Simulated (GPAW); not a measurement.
CSO:

```
S O C
1.0
     2.60072   -3.62786    0.00000
     2.60072    3.62786    0.00000
    -0.93099    0.00000    4.14162
S O C
1 1 1
Direct
  0.31168 0.31168 0.99850
  0.78374 0.78374 0.43643
  0.58039 0.58039 0.24835
```

The cell comes from a database or a generator and needn't be the stable form of this composition.

- Program: GPAW 26.7.0
- Task: single point
- Functional: PBE
- Potentials or basis: GPAW PAW data sets (gpaw-data 1.2.1)
- Cutoff: 800 eV
- Basis: pw
- k mesh: 7 × 7 × 7
- Occupations: fermi-dirac, width 0.05 eV
- Spin: no spin polarisation

On this cell: pressure 0.2 GPa; largest force 0.842 eV/Å; band gap on the k mesh 4.92 eV, indirect (least direct gap 5.00 eV).

The same run follows on a disturbed copy (atoms moved at random, drawn with an rms of 0.05 Å):

```
S O C
1.0
     2.60072   -3.62786    0.00000
     2.60072    3.62786    0.00000
    -0.93099    0.00000    4.14162
S O C
1 1 1
Cartesian
  0.6981 -0.0102 4.0996
  3.6845 -0.0325 1.7736
  2.8024 -0.0136 1.0945
```

Problem. What does the disturbed cell give?

Solution. The energy moves by +87.9 meV/atom; pressure 2.5 GPa; largest force 8.291 eV/Å; band gap on the k mesh 4.57 eV, indirect (least direct gap 4.64 eV).

Forces in eV/Å, atoms in the order of the input:
```
S    1.370  0.027  1.664
O    4.647 -0.056  4.040
C   -6.017  0.029 -5.704
```

Stress tensor (GPa, compression positive):
```
 5.63 -0.17  3.36
-0.17 -0.06 -0.14
 3.36 -0.14  2.06
```

Caveats: an odd mesh through Γ misses points on the zone boundary, where band edges often lie.

Of two timed runs behind this (PBE single point; inputs of 3 atoms), the shorter took 45 s of wall time and the longer 71 s, on one thread of AMD EPYC 9R45 (Zen 5). The hosts were shared with other jobs.
